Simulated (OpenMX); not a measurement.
CuO (Tenorite):

```
Cu O
1.0
     2.34185   -1.71130    0.00000
     2.34185    1.71130    0.00000
    -0.85003    0.00000    5.05787
Cu O
2 2
Direct
  0.50000 0.00000 0.50000
  0.00000 0.50000 0.00000
  0.41840 0.58160 0.75000
  0.58160 0.41840 0.25000
```

Base run:

* Program: OpenMX 3.8.5
* Functional: PBE
* Potentials or basis: OpenMX 2013 PBE set, Cu6.0H-s2p2d1, O6.0-s2p2, grid cutoff 500 Ry
* k mesh: 11 × 11 × 5
* Occupations: fermi-dirac, width 0.05 eV
* Spin: no spin polarisation

Its results: pressure 8.8 GPa; largest force 0.026 eV/Å.

Question: The run is repeated on the same cell with these changes: functional from PBE to LDA; potentials or basis from OpenMX 2013 PBE set, Cu6.0H-s2p2d1, O6.0-s2p2, grid cutoff 500 Ry to OpenMX 2013 LDA set, Cu6.0H-s3p2d2, O6.0-s2p2d1, grid cutoff 500 Ry. What comes out?

Answer: Pressure -6.5 GPa; largest force 0.366 eV/Å.

Caveats: the basis of atomic orbitals isn't converged, which shifts pressures, moduli and gaps; the run has no spin polarisation; the transition metal has a single d function, too few for pressures, volumes and moments (some runs).

Wall time of the runs with 4 atoms in the input: PBE band structure, 83 s on one thread of Arm Neoverse V2; LDA band structure, 6 min on one thread of Intel Xeon Platinum 8259CL (Skylake/Cascade Lake). Launch command: `openmx CuO.dat -nt 1 > CuO.std`. Each time covers all that its run computed. The hosts were shared with other jobs.
